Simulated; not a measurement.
## Bands of BaF$_{2}$

```xyz
3
Lattice="0.0000 3.1129 3.1129 3.1129 0.0000 3.1129 3.1129 3.1129 0.0000" Properties=species:S:1:pos:R:3 pbc="T T T"
Ba    0.0000    0.0000    0.0000
F     1.5564    1.5564    1.5564
F     4.6693    4.6693    4.6693
```

Atoms are numbered in the order listed.

Structure from Materials Project entry mp-1029 (possibly hypothetical), not relaxed further.

No spin–orbit coupling, which matters for the heavy atoms here.

Computed with an electronic-structure code, DFT, r2SCAN, all-electron LAPW, scalar-relativistic.

The runs use a Γ-centred 8×8×8 k mesh, Fermi–Dirac smearing of 0.02 eV, basis error target 0.5 meV/atom, no spin polarisation.

Points in fractions of the reciprocal vectors of this cell: Γ (0, 0, 0), X (0.5, 0, 0.5), U (0.625, 0.25, 0.625), K (0.375, 0.375, 0.75), L (0.5, 0.5, 0.5), W (0.5, 0.25, 0.75). The path joins them by straight lines in the order Γ–X–U–K–Γ–L–W–X; legs that retrace an earlier one aren't tabulated. Energies are in eV from the top of the valence band.

Problem. Metal or insulator at this level of theory?

Solution. An insulator or semiconductor: gap 7.35 eV, indirect from the line K (0.375, 0.375, 0.75)–Γ to Γ.

Problem. Tabulate bands 17 to 24, counted from the lowest band of the run, along the path.

Solution. 
| k (1/Å) | point | band 17 | band 18 | band 19 | band 20 | band 21 | band 22 | band 23 | band 24 |
| --- | --- | --- | --- | --- | --- | --- | --- | --- | --- |
| 0.00 | Γ | -1.42 | -1.42 | -0.09 | -0.09 | -0.09 | 7.35 | 9.93 | 9.93 |
| 0.25 |  | -1.32 | -1.26 | -0.33 | -0.07 | -0.07 | 7.79 | 9.72 | 10.07 |
| 0.50 |  | -1.03 | -0.84 | -0.83 | -0.05 | -0.05 | 8.35 | 9.93 | 10.49 |
| 0.76 |  | -0.67 | -0.67 | -0.37 | -0.11 | -0.11 | 7.95 | 10.19 | 11.05 |
| 1.01 | X | -0.34 | -0.34 | -0.33 | -0.33 | -0.16 | 7.72 | 9.84 | 11.38 |
| 1.10 |  | -0.35 | -0.34 | -0.33 | -0.32 | -0.16 | 7.74 | 9.87 | 11.30 |
| 1.19 |  | -0.38 | -0.38 | -0.33 | -0.29 | -0.17 | 7.79 | 9.94 | 11.10 |
| 1.28 |  | -0.44 | -0.44 | -0.34 | -0.23 | -0.18 | 7.88 | 10.06 | 10.85 |
| 1.37 | U | -0.52 | -0.51 | -0.34 | -0.22 | -0.16 | 7.99 | 10.19 | 10.59 |
| 1.52 |  | -0.60 | -0.54 | -0.32 | -0.23 | -0.15 | 8.06 | 10.34 | 10.44 |
| 1.68 |  | -0.65 | -0.54 | -0.31 | -0.23 | -0.15 | 8.11 | 10.35 | 10.61 |
| 1.83 |  | -0.60 | -0.54 | -0.32 | -0.23 | -0.15 | 8.06 | 10.34 | 10.44 |
| 1.98 | K | -0.52 | -0.51 | -0.34 | -0.22 | -0.16 | 7.99 | 10.19 | 10.59 |
| 2.25 |  | -0.80 | -0.78 | -0.39 | -0.33 | -0.02 | 8.47 | 9.97 | 10.41 |
| 2.52 |  | -1.05 | -0.76 | -0.59 | -0.26 | -0.01 | 8.66 | 9.73 | 10.08 |
| 2.79 |  | -1.31 | -1.21 | -0.27 | -0.15 | -0.07 | 7.84 | 9.81 | 9.97 |
| 3.05 | Γ | -1.42 | -1.42 | -0.09 | -0.09 | -0.09 | 7.35 | 9.93 | 9.93 |
| 3.27 |  | -1.36 | -1.27 | -0.19 | -0.11 | -0.11 | 7.68 | 9.90 | 9.90 |
| 3.49 |  | -1.22 | -0.90 | -0.40 | -0.15 | -0.15 | 8.46 | 9.86 | 9.86 |
| 3.71 |  | -1.08 | -0.58 | -0.50 | -0.17 | -0.17 | 9.21 | 9.86 | 9.86 |
| 3.93 | L | -1.03 | -0.62 | -0.36 | -0.17 | -0.17 | 9.86 | 9.86 | 9.87 |
| 4.11 |  | -0.97 | -0.73 | -0.35 | -0.19 | -0.13 | 9.06 | 9.93 | 10.04 |
| 4.29 |  | -0.80 | -0.77 | -0.31 | -0.23 | -0.09 | 8.46 | 10.12 | 10.34 |
| 4.46 |  | -0.65 | -0.54 | -0.31 | -0.23 | -0.15 | 8.11 | 10.35 | 10.61 |
| 4.64 | W | -0.59 | -0.34 | -0.34 | -0.29 | -0.21 | 7.99 | 10.46 | 10.70 |
| 4.77 |  | -0.54 | -0.34 | -0.34 | -0.30 | -0.20 | 7.95 | 10.32 | 10.58 |
| 4.89 |  | -0.44 | -0.34 | -0.33 | -0.32 | -0.18 | 7.85 | 10.05 | 10.89 |
| 5.02 |  | -0.36 | -0.34 | -0.33 | -0.33 | -0.16 | 7.76 | 9.89 | 11.23 |
| 5.15 | X | -0.34 | -0.34 | -0.33 | -0.33 | -0.16 | 7.72 | 9.84 | 11.38 |

Kohn–Sham gaps of semilocal functionals usually fall short of measured ones.

Time and hardware: the run behind this (3 atoms in its input) took 28 s of wall time on one thread (processor not recorded). The program was a development build.
